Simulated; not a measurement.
ScAl2: course of a relaxation

All numbers below come from DFT PBE, scalar-relativistic, plane waves, PAW. Settings: 420 eV cutoff, 8×8×8 k-mesh, Gaussian smearing of 0.10 eV, no spin polarisation.

What was changed: biaxial strain in the a-b plane, c and atoms relaxed: -6.0 %.

Command:

```bash
dft run input.yaml --threads 1 --pin off --max-ram 2560MiB --backend cpu --events-out ev --progress --plain --runs-dir out
```

Input:

```yaml
crystal:
  lattice:
    - [0.0, 3.5656998248, 3.5656998248]
    - [3.5656998248, 0.0, 3.5656998248]
    - [3.8084708767, 3.8084708767, -0.2427710519]
  atoms:
    - { symbol: Sc, position: [0.5018680826, 0.5018680826, 0.4943957522] }
    - { symbol: Sc, position: [0.7481319174, 0.7481319174, 0.7556042478] }
    - { symbol: Al, position: [0.125, 0.125, 0.125] }
    - { symbol: Al, position: [0.625, 0.125, 0.125] }
    - { symbol: Al, position: [0.125, 0.625, 0.125] }
    - { symbol: Al, position: [0.125, 0.125, 0.625] }
basis:
  ecutwfc: 420
kpoints:
  mp_grid: { grid: [8, 8, 8] }
hamiltonian:
  xc: pbe
scf:
  occupations: { method: gaussian, width: 0.1 }
output:
  forces: true
  stress: true
  eigenvalues: true
relax:
  adjacent_minimum: "off"
  f_tol: 0.008
  max_steps: 40
  cell: { stress_tol: 0.015, fix: [a, b, gamma] }
```

F is the free energy. Steps run on the plane waves of an earlier cell, but the last one, and at times one on the way, on a freshly chosen basis, so a repeated geometry can differ a little in energy. The held parts of the cell keep their stress, so P needn't end at zero.

Steps:

| step | F − F(1) (eV) | largest force component (eV/Å) | V (Å³/atom) | P (GPa) |
| --- | --- | --- | --- | --- |
| 1 | 0.0000 | 0.053 | 16.655 | 10.38 |
| 2 | -0.0013 | 0.039 | 16.701 | 10.20 |
| 3 | -0.0020 | 0.004 | 16.747 | 9.89 |
| 4 | -0.0021 | 0.000 | 16.727 | 10.01 |
| 5 | -0.0023 | 0.000 | 16.727 | 10.01 |

Relaxed structure:

```cif
data_structure
_symmetry_space_group_name_H-M 'P 1'
_symmetry_Int_Tables_number 1
_cell_length_a 5.0427
_cell_length_b 5.0427
_cell_length_c 5.4079
_cell_angle_alpha 62.210
_cell_angle_beta 62.210
_cell_angle_gamma 60.000
_cell_volume 100.36
loop_
_atom_site_label
_atom_site_type_symbol
_atom_site_fract_x
_atom_site_fract_y
_atom_site_fract_z
_atom_site_occupancy
Sc1 Sc 0.50333 0.50333 0.49002 1
Sc2 Sc 0.74667 0.74667 0.75998 1
Al1 Al 0.12500 0.12500 0.12500 1
Al2 Al 0.62500 0.12500 0.12500 1
Al3 Al 0.12500 0.62500 0.12500 1
Al4 Al 0.12500 0.12500 0.62500 1
```

Symmetry: R-3m, No. 166, trigonal system. Conventional cell: a = 5.043 Å, b = 5.043 Å, c = 13.672 Å, α = 90.00°, β = 90.00°, γ = 120.00°. Sc (site symmetry 3m) has 12 Al at 2.98 to 3.24 Å and 4 Sc at 3.16 to 3.33 Å as nearest neighbours. Al (site symmetry 2/m) has 6 Al at 2.52 to 2.70 Å as nearest neighbours. Around Al (site symmetry -3m) lie 6 Al at 2.70 Å and 6 Sc at 2.98 Å.

The run converged. Time: 110 s on 1 thread of Intel(R) Xeon(R) Processor @ 2.50GHz (Skylake/Cascade Lake), on a shared host, peak memory 0.48 GiB.